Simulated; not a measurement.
Here is an unrelaxed guess for TeO2.

```
Te O
1.0
     4.87479    0.00000    0.00000
    -2.43739    4.22169    0.00000
     0.00000    0.00000    4.95863
Te O
2 4
Direct
  0.33333 0.66667 0.50000
  0.66667 0.33333 0.50000
  0.33333 0.66667 0.13907
  0.66667 0.33333 0.13907
  0.66667 0.33333 0.86093
  0.33333 0.66667 0.86093
```

Method: DFT PBE, scalar-relativistic, plane waves, PAW. Settings: cutoff 420 eV, Γ-centred mesh 6×6×4 on the computed 6-atom cell, Gaussian smearing of 0.10 eV; no spin polarisation.

The zero of energy is the elements' standard structures at the same level (O₂ as a molecule); no fitted shifts are applied.

Question: What does a single point on this coarse mesh give?

Answer: The pressure is 40.0 GPa (the mean over three directions, positive in compression), the largest force is 3.73 eV/Å, and the energy is +1.14 eV/atom against the elements. The shortest distance is 1.38 Å.

Question: How much does it gain on relaxing, and where does it end?

Answer: Relaxing gains about 0.70 eV/atom (the start's value is from the coarse mesh, so the gain is rough) in 35 ionic steps and ends at +0.44 eV/atom on the finer mesh. The symmetry stays P6/mmm (No. 191). The volume per atom grows by 57.6 %, from 17.0 to 26.8 Å³. The shortest distance goes from 1.38 Å (O–O) to 1.90 Å (Te–O). Conventional cell: a = 5.675 Å, c = 5.764 Å. Around Te lie 2 O at 1.90 Å; O is surrounded by 1 Te at 1.90 Å and 1 O at 1.96 Å.

The last run used a 12×12×6 mesh (in the run's order of axes) for its 6-atom cell and Gaussian smearing of 0.10 eV. These runs have no spin–orbit coupling, which can matter for Te. The reference form of Te is held partly by dispersion forces, which this level lacks. The relaxation can't lower the symmetry of the start. A structure relaxed within its symmetry needn't be a true minimum. Another cell of TeO2 relaxed alike, in P2_12_12_1 (a cell as deposited in COD), lies 1.41 eV/atom lower, so this cell isn't the stable form at this level.

Wall-clock times, where recorded: PBE single point (6 atoms), 2.5 s; PBE cell relaxation (4 runs, 6 to 12 atoms), 34 s to 3.7 min each. They ran on one thread of Intel Xeon 6975P-C (Granite Rapids). Launch command: `dft run input.yaml --threads 1 --pin off --max-ram 2560MiB --backend cpu --events-out ev --progress --plain --runs-dir out`. Each time covers all that its run computed. The hosts were shared, so the times are rough. The program was a development build.
